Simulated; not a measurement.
The cell of CsYZnTe3 is invented: species swapped into a database cell of LaAlCuNi3 (P2/m, No. 10), with Cs on the La sites, Y on the Al sites, Zn on the Cu sites and Te on the Ni sites. Its size is a rough estimate.

```yaml
crystal:
  lattice:
    - [6.51106, 0.00000, 0.00000]
    - [0.00000, 5.27205, 0.00000]
    - [-3.16215, 0.00000, 5.81450]
  atoms:
    - { symbol: Cs, position: [0.50000, 0.00000, 0.50000] }
    - { symbol: Y, position: [0.00000, 0.50000, 0.00000] }
    - { symbol: Zn, position: [0.00000, 0.50000, 0.50000] }
    - { symbol: Te, position: [0.16771, 0.00000, 0.83729] }
    - { symbol: Te, position: [0.83229, 0.00000, 0.16271] }
    - { symbol: Te, position: [0.50000, 0.50000, 0.00000] }
```

Computed with an electronic-structure code, DFT PBE, scalar-relativistic, plane waves, PAW. Cutoff 420 eV, Gaussian smearing, Γ-centred meshes. Cell and atoms relax first on a coarse mesh, the cell is then made exact in the group found at 0.06 to 0.08 Å, and last on a converged mesh; the steps can't lower the symmetry of their start. No spin polarisation.

A guess keeps its type if space group and coordination stay and the shape of the cell changes little (axis ratios within about 15 %, angles within 6°); the volume may change.

Question: Will the relaxed cell still be of the starting type?

Answer: It doesn't keep its type. The symmetry goes from P2/m (No. 10) to Pmmm (No. 47). The volume per atom grows by 11.4 %, from 33.3 to 37.1 Å³. The shortest distance goes from 3.23 Å (Y–Te) to 2.82 Å (Zn–Te). Counting neighbours within 15 % of an atom's shortest distance, the start has Cs 18, Te 6/8, Y 8, Zn 8 and the end Cs 10, Te 2/4, Y 6, Zn 4. In detail, at the end Cs is surrounded by 4 Te at 3.73 Å, 4 Zn at 3.81 Å, 2 Cs at 4.15 Å and 4 Te at 4.67 Å; Y is surrounded by 6 Te at 3.08–3.20 Å; around Zn lie 4 Te at 2.82 Å and 4 Cs at 3.81 Å; around Te on a site of symmetry mm2 lie 2 Zn at 2.82 Å, 2 Y at 3.08 Å and 2 Cs at 3.73 Å; 1 more site not described.

```yaml
crystal:
  lattice:
    - [4.14917, 0.00000, 0.00000]
    - [0.00000, 6.40308, 0.00000]
    - [0.00000, 0.00000, 8.37073]
  atoms:
    - { symbol: Cs, position: [0.00000, 0.50000, 0.50000] }
    - { symbol: Y, position: [0.50000, 0.00000, 0.00000] }
    - { symbol: Zn, position: [0.50000, 0.00000, 0.50000] }
    - { symbol: Te, position: [0.00000, 0.00000, 0.72775] }
    - { symbol: Te, position: [0.00000, 0.00000, 0.27225] }
    - { symbol: Te, position: [0.50000, 0.50000, 0.00000] }
```

The last run used a 6×8×4 mesh (in the run's order of axes) for its 6-atom cell and Gaussian smearing of 0.10 eV. Spin–orbit coupling, which can matter for Te, is left out. A structure relaxed within its symmetry needn't be a true minimum. Another cell of the same search, in R3m, lies 204 meV/atom lower, so this cell isn't the stable form at this level. A measured cell (COD), relaxed alike (Cmcm), lies 253 meV/atom below the lowest cell that the search refined.

In counts of neighbours, a slash parts the counts of unlike sites.

Time and hardware: 4 of the runs behind this (PBE cell relaxation; inputs of 6 to 12 atoms) took 2.2 to 5.8 min of wall time each, on one thread of Intel Xeon at 2.7 GHz. Launch command: `dft run input.yaml --threads 1 --pin off --max-ram 2560MiB --backend cpu --events-out ev --progress --plain --runs-dir out`. The hosts were shared, and the program was a development build.
